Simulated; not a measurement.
# EuMn2P2 (P-3m1): a series of runs

Runs on EuMn2P2. Level: LDA. Tasks: single point, equation of state.

Everything below comes from runs of the program. Logs are shortened: lines on timing, memory, paths and dates and some standing lists are left out, and cuts for length are marked.

## (1) Starting point

It takes space group P-3m1 (No. 164, trigonal). The conventional cell has a = 4.143 Å, b = 4.143 Å, c = 7.034 Å, α = 90.00°, β = 90.00°, γ = 120.00°. Eu (site symmetry -3m) has 6 P at 3.01 Å as nearest neighbours. Mn (site symmetry 3m) has 4 P at 2.53 to 2.54 Å as nearest neighbours. P (site symmetry 3m) has 4 Mn at 2.53 to 2.54 Å as nearest neighbours.

## (2) Single point, LDA, collinear spin, ferromagnetic start, 19.66 Å³/atom (volume scaled by 0.94)

The input, input.yaml:

```yaml
crystal:
  lattice:
    - [4.0584252484, 0.0, 0.0]
    - [-2.0292126242, 3.5146993645, 0.0]
    - [0.0, 0.0, 6.8904086887]
  atoms:
    - { symbol: Eu, position: [0.0, 0.0, 0.0], spin: 7.0 }
    - { symbol: Mn, position: [0.6666666667, 0.3333333333, 0.38], spin: 4.0 }
    - { symbol: Mn, position: [0.3333333333, 0.6666666667, 0.62], spin: 4.0 }
    - { symbol: P, position: [0.6666666667, 0.3333333333, 0.74] }
    - { symbol: P, position: [0.3333333333, 0.6666666667, 0.26] }
hamiltonian:
  xc: lda
  pseudopotentials: { kind: paw }
magnetization:
  spin_polarized: true
kpoints:
  mp_grid: { grid: [6, 6, 3] }
scf:
  occupations: { method: fermi_dirac, width: 0.05 }
output:
  forces: true
  stress: true
  eigenvalues: true
```

Potentials or basis: built-in PAW.

Run with:

```sh
$ dft run input.yaml --threads 2 --pin off --max-ram 5632MiB --backend cpu --events-out ev --progress --plain --runs-dir out
```

The program printed:

```text
Warning: RAYON_NUM_THREADS=2 ignored (pool sized by the plan → 2); use --threads N
Engine: dft, aarch64-unknown-linux-gnu
Pseudopotentials: kind: paw
Pseudopotential: Eu, paw, valence charge 17, recommended cutoff 420 eV (normal), Eu.paw
Pseudopotential: Mn, paw, valence charge 15, recommended cutoff 420 eV (normal), Mn.paw
Pseudopotential: P, paw, valence charge 5, recommended cutoff 420 eV (normal), P.paw
Functional definition: SPW92
  exchange = slater_x
  correlation = pw_c
Crystal: 5 atoms, lattice volume = 98.286 Å³
Basis set: ecut = 420 eV, 1931 PW (Γ)
Bands: 44, of which v1, the nominal top of the filled ones, is band 29 counted from 1 (28 counted from 0)
Symmetry: 12 space group operations
Space group: P-3m1 (ITA 164), of the structure as read, at distance tolerance 4.6e-5 Å
Magnetic group: BNS 164.85 (UNI 1315), of the structure as read, at distance tolerance 4.6e-5 Å
k-points: 17 of 108
Non-local potential: Eu, projectors of the file, l = 0: 3, l = 1: 2, l = 2: 2, l = 3: 3
Non-local potential: Mn, projectors of the file, l = 0: 3, l = 1: 2, l = 2: 3, l = 3: 1
Non-local potential: P, projectors of the file, l = 0: 2, l = 1: 2, l = 2: 2
PAW form: soft (Blöchl's): semilocal exchange-correlation on the pseudo side does not see the compensation charge
PAW frozen core: Eu, regenerated for the run's functional, and the local potential with it (the file was generated under x = pbe(κ = 0.804, μ = 0.2195149727645171), c = pbe(β = 0.06672455060314922))
PAW frozen core: Mn, regenerated for the run's functional, and the local potential with it (the file was generated under x = pbe(κ = 0.804, μ = 0.2195149727645171), c = pbe(β = 0.06672455060314922))
PAW frozen core: P, regenerated for the run's functional, and the local potential with it (the file was generated under x = pbe(κ = 0.804, μ = 0.2195149727645171), c = pbe(β = 0.06672455060314922))
PAW one-centre angular grid: Eu, 590 points (default); XC on 64 Gauss nodes
PAW one-centre angular grid: Mn, 590 points (default); XC on 64 Gauss nodes
PAW one-centre angular grid: P, 110 points (default); XC on 64 Gauss nodes
Initial density: superposition of atomic densities (chi_scale 0.1, normalization cell)
Starting moments: Σ|m| = 15 μB on 3 of 5 sites
Initial wavefunctions: pseudopotential atomic-orbital guess
Functional: x = slater, c = lda
SCF iter   1: F=—  HF=-17702.092960 eV  |F-HF|=—  |Δ(HF+E_count)|=         —  Δρ=6.45e-2 (↑6.45e-2 ↓4.01e-2)  dr2=1.78e0  dr2_m=2.27e0  M=12.415 μB ∫|m|=12.768 μB  β_m=0.30  ethr=3.10e-3  ⟨swp⟩=6.7  Hψ=6016  notcnv=0  defer=2
Mixer restart at iter 1: flushing history
preconditioner: auto → Kerker (q_TF=auto, 2.491 Å⁻¹)  [metal: Δε(μ)=0.018 eV  Ē_g=8.892 eV  σ=0.050 eV  W_gap=0.09  n_scr=22 (ndim 8)  ℏωp=23.4 eV  f_vac=0.000  D(μ)=8.23/eV (n_scr^D=98)]
spin=Collinear: Kerker preconditioning applied to the charge; magnetization (m = ρ↑ − ρ↓) channel mixes plain (no charge-response kernel on spin).
SCF iter   2: F=—  HF=-17701.482367 eV  |F-HF|=—  |Δ(HF+E_count)|=   6.11e-1  Δρ=2.95e-2 (↑2.63e-2 ↓2.95e-2)  dr2=5.26e-1  dr2_m=6.14e-1  M=12.702 μB ∫|m|=13.074 μB  β_m=0.43  ethr=3.10e-3  ⟨swp⟩=2.4  Hψ=2260  notcnv=0  defer=119
SCF iter   3: F=—  HF=-17702.139847 eV  |F-HF|=—  |Δ(HF+E_count)|=   6.57e-1  Δρ=2.36e-2 (↑1.93e-2 ↓2.36e-2)  dr2=2.88e-1  dr2_m=3.78e-1  M=12.301 μB ∫|m|=12.756 μB  β_m=0.71  ethr=9.24e-4  ⟨swp⟩=2.9  Hψ=2491  notcnv=0  defer=120
[... 13 lines left out ...]
SCF iter  15: F=—  HF=-17703.220551 eV  |F-HF|=—  |Δ(HF+E_count)|=   1.90e-1  Δρ=5.50e-2 (↑1.63e-2 ↓5.50e-2)  dr2=3.69e0  dr2_m=3.83e-1  M=1.955 μB ∫|m|=12.049 μB  β_m=0.76  ethr=8.77e-5  ⟨swp⟩=4.6  Hψ=4695  notcnv=0  defer=120
SCF iter  16: F=—  HF=-17702.535893 eV  |F-HF|=—  |Δ(HF+E_count)|=   6.85e-1  Δρ=1.87e-2 (↑8.10e-3 ↓1.87e-2)  dr2=8.40e-2  dr2_m=1.58e-1  M=1.164 μB ∫|m|=12.743 μB  β_m=0.88  ethr=8.77e-5  ⟨swp⟩=4.4  Hψ=4340  notcnv=0  defer=147
SCF iter  17: F=—  HF=-17702.488428 eV  |F-HF|=—  |Δ(HF+E_count)|=   4.75e-2  Δρ=2.70e-3 (↑2.70e-3 ↓2.67e-3)  dr2=6.67e-3  dr2_m=5.48e-3  M=1.168 μB ∫|m|=12.768 μB  β_m=0.78  ethr=8.77e-5  ⟨swp⟩=2.3  Hψ=2844  notcnv=0  defer=143
SCF iter  18: F=—  HF=-17702.486669 eV  |F-HF|=—  |Δ(HF+E_count)|=   1.76e-3  Δρ=9.48e-4 (↑3.32e-4 ↓9.48e-4)  dr2=3.02e-3  dr2_m=1.82e-4  M=1.158 μB ∫|m|=12.772 μB  β_m=0.74  ethr=1.17e-5  ⟨swp⟩=2.1  Hψ=2589  notcnv=0  defer=143
SCF iter  19: F=—  HF=-17702.486056 eV  |F-HF|=—  |Δ(HF+E_count)|=         —  Δρ=2.80e-4 (↑2.80e-4 ↓1.66e-4)  dr2=1.90e-4  dr2_m=6.61e-6  M=1.155 μB ∫|m|=12.774 μB  ethr=5.31e-6  ⟨swp⟩=2.0  Hψ=2047  notcnv=0  defer=143
Mixer restart at iter 19: flushing history
SCF iter  20: F=—  HF=-17702.527243 eV  |F-HF|=—  |Δ(HF+E_count)|=         —  Δρ=1.05e-5 (↑1.05e-5 ↓5.70e-6)  dr2=2.78e-7  dr2_m=2.77e-8  M=12.177 μB ∫|m|=12.692 μB  β_m=0.74  ethr=3.97e-9  ⟨swp⟩=4.1  Hψ=4095  notcnv=0  defer=103
SCF iter  21: F=—  HF=-17702.527243 eV  |F-HF|=—  |Δ(HF+E_count)|=   7.61e-8  Δρ=6.56e-6 (↑6.56e-6 ↓5.36e-6)  dr2=6.78e-8  dr2_m=2.39e-8  M=12.177 μB ∫|m|=12.692 μB  β_m=0.72  ethr=4.88e-10  ⟨swp⟩=2.0  Hψ=2039  notcnv=0  defer=103
SCF iter  22: F=—  HF=-17702.527243 eV  |F-HF|=—  |Δ(HF+E_count)|=   1.70e-8  Δρ=4.19e-6 (↑4.19e-6 ↓2.94e-6)  dr2=4.61e-8  dr2_m=6.63e-9  M=12.177 μB ∫|m|=12.692 μB  β_m=0.74  ethr=1.19e-10  ⟨swp⟩=2.0  Hψ=2016  notcnv=0  defer=103
SCF iter  23: F=-17702.527243 eV  HF=-17702.527243 eV  |F-HF|=1.51e-8  |Δ(HF+E_count)|=   6.82e-9  Δρ=3.66e-6 (↑3.66e-6 ↓7.78e-7)  dr2=1.73e-8  dr2_m=2.72e-9  M=12.177 μB ∫|m|=12.692 μB  ethr=8.08e-11  ⟨swp⟩=9.3  Hψ=6860  notcnv=0
SCF 1 converged in 23 iterations: F = -17702.527243 eV  dr2 = 1.73e-8
WARN: an SCF from ferrimagnetic starting moments (7.00, -4.00, 4.00, 0.00, 0.00 Bohr magnetons, atom by atom) was not made, by what the run has read of turns of its moments that order reads lower: the deck asks for what bars it, or types moments that do (magnetization.spin_polarized, in the input reference, names some of the keys), or the run goes by scf.lower_state_search: light, the default, which as a rule tries one only behind a close that has lost an order of both signs, or on which an open d or half-filled 4f shell of a PAW file has lost a moment that was set nearer to Hund's than to what is left; or, under a Hubbard U, one that names an f shell that the input leaves bare beside given moments, or a larger moment for a shell of low spin that is given one. standard, with a start from the atoms, tries one behind each close (in a relaxation, ahead of its steps or at their end). To set out from that order, type those moments (crystal.atoms[].spin; where shells were raised to Hund's moment, beside crystal.symmetry.detect: false) under scf.lower_state_search: light. The bands of the close that named these starting moments, or of the one ahead of a search that led to it (under cold or Methfessel-Paxton smearing those of the Gaussian ahead of it) read a cost of -312.43 meV for the turn to them, carried on from a small turn (-331.92 by the pairs of d shells alone)
SCF converged after 23 iterations
Magnetization: 12.1768 μB (34.5884 up, 22.4116 down)
Absolute magnetization: 12.6926 μB (∫|ρ↑−ρ↓|, with the PAW one-centre terms)
Spin contamination: 0.1809 ħ² per cell (⟨S²⟩ above its minimum at these occupations)
Per-site moments (μB) at R_I (Å): [(6.5585941621177435, 1.2166838722428412), (2.61653559846453, 1.0232256902719499), (2.6165355984645307, 1.0232256902719499), (-0.10619189641630987, 1.0232256902719499), (-0.10619189641631033, 1.0232256902719499)]
Free energy (F): -17702.527243 eV
Harris-Foulkes:  -17702.527243 eV  (|F-HF|=1.51e-8)
Internal energy: -17702.482958 eV  (E = F + TS)
E sigma→0 (E₀):  -17702.505100 eV
Entropy (-TS):   -0.044285 eV (-8.857 meV/atom)
Fermi energy:    10.580278 eV
--- Per-component energies (eV) ---
  E_band       = -563.271577
  E_kinetic    = 1103.632008
  E_local      = -6925.321679  (includes V_loc(G=0)·N_el)
  E_nonlocal   = 1032.783554
  E_hartree    = 2839.208086
  E_xc         = -524.051545
  E_vxc        = -615.003708  (∫ρ·V_xc dr)
  E_paw        = -9750.473267  (= ΣΔE_a)
  E_vpaw       = -837.779561  (= ΣTr[D̂ρ^β])
  E_aug_tail   = -0.000014  (compensation charges beyond the density's cutoff)
  E_ewald      = -5480.397599
  E_core_change = 2.137498  (= ΣΔE_core)
  E_smearing   = -0.044285  (= −TS)
  E_closure    = 0.000000  (closes the sum)
  Σ components = -17702.527243   (vs F -17702.527243, Δ=0.00e0)
--- Forces (eV/Å), atoms counted from 1 ---
  atom   1  Eu    -0.00000000     0.00000000     0.00000000
  atom   2  Mn     0.00000000     0.00000000     0.35536006
  atom   3  Mn    -0.00000000    -0.00000000    -0.35536006
  atom   4  P     -0.00000000     0.00000000    -1.65198910
  atom   5  P      0.00000000    -0.00000000     1.65198910
  max |Σ_I F_I| component: 3.47e-18 eV/Å
--- Stress (GPa, compression-positive) ---
      -16.289585      -0.000000      -0.000000
       -0.000000     -16.289585       0.000000
       -0.000000      -0.000000     -16.673490
  P = ⅓ Tr σ = -16.4176 GPa (-164.176 kbar)
--- Band table (eV; the first three rows and the last of 34) ---
  k-point 0 ↑: bands = ["-69.0109", "-68.9987", "-38.1655", "-38.1655", "-38.1285", "-38.1285", "-38.0583", "-38.0228", "-30.4219", "-9.2584", "-9.0469", "-9.0469", "-0.6167", "0.6609", "5.6628", "7.1038", "7.1038", "7.2761", "7.2761", "7.2853", "8.5401", "8.5401", "9.2548", "9.4962", "9.4962", "9.9403", "10.1047", "10.1047", "10.2254", "10.2834", "10.2869", "10.2869", "10.8070", "10.8070", "12.2014", "12.2076", "12.4744", "12.4744", "13.1413", "13.2743", "13.2743", "14.2322", "14.5837", "14.5837"]
  k-point 1 ↑: bands = ["-69.0109", "-68.9987", "-38.1655", "-38.1655", "-38.1285", "-38.1285", "-38.0583", "-38.0228", "-30.4219", "-9.2602", "-9.0469", "-9.0469", "-0.3470", "0.2895", "5.9609", "6.9674", "6.9674", "7.1957", "7.4245", "7.4245", "8.6262", "8.6262", "9.2012", "9.4446", "9.4446", "10.0732", "10.1259", "10.1259", "10.2429", "10.2432", "10.2432", "10.2834", "10.7911", "10.7951", "10.7951", "12.0784", "12.0784", "13.1465", "13.4301", "13.4301", "14.0772", "14.3781", "15.3064", "15.3064"]
  k-point 2 ↑: bands = ["-69.0102", "-68.9994", "-38.1667", "-38.1653", "-38.1325", "-38.1276", "-38.0543", "-38.0238", "-30.4185", "-9.2389", "-9.1254", "-9.0635", "-0.3712", "0.6808", "5.9588", "6.8151", "7.0865", "7.1288", "7.2855", "7.4452", "8.5066", "8.5406", "9.0775", "9.4121", "9.4140", "9.8065", "10.0704", "10.1218", "10.2221", "10.2307", "10.2328", "10.2725", "10.3597", "10.7838", "11.0825", "11.7784", "11.9565", "12.6524", "13.2094", "14.1045", "14.4746", "14.5816", "14.7958", "15.3879"]
  k-point 16 ↓: bands = ["-66.2009", "-66.2009", "-35.4532", "-35.4532", "-35.3840", "-35.3477", "-35.3477", "-35.3280", "-27.5924", "-7.1995", "-7.1995", "-7.0880", "0.7742", "0.7742", "6.6965", "6.6965", "7.0184", "7.7439", "8.1453", "8.1453", "10.0622", "10.4794", "10.6789", "10.6789", "11.3670", "11.7333", "11.7333", "12.1487", "12.1487", "13.0439", "14.1234", "14.1234", "14.1847", "14.5412", "14.5838", "14.5838", "14.7227", "15.2492", "15.2492", "15.5466", "16.6662", "16.6662", "16.8442", "18.3350"]
```

Run time: 11 s. Hardware: 2 threads of Arm Neoverse V2, shared host; peak memory 0.51 GiB.

Results:

```yaml
Free_energy: -17702.5272 eV
Pressure: -16.4 GPa
Largest_force: 1.652 eV/Å
Band_gap_on_the_k_mesh: none (metal or under the smearing width)
Net_moment: 12.18 μB per cell
Absolute_moment: 12.69 μB per cell
Site_moments: Eu +6.56; Mn +2.62; P -0.11 μB
```

Caveat: the magnetic or orbital state may not be the lowest; spin-orbit coupling is left out, which moves the levels of the heavy elements; without U or exact exchange the f levels are misplaced, which can close gaps and shift moments and volumes; only a ferromagnetic start was run, and an antiferromagnetic order may lie lower in energy; the PAW data sets come from PBE, with cores solved anew for the run's functional, which leaves a small shift of forces and pressure; forces of over 1 eV/Å show positions far from the minimum, so gaps and moduli don't describe the material at rest.

(Continued in part 2 of 2.)
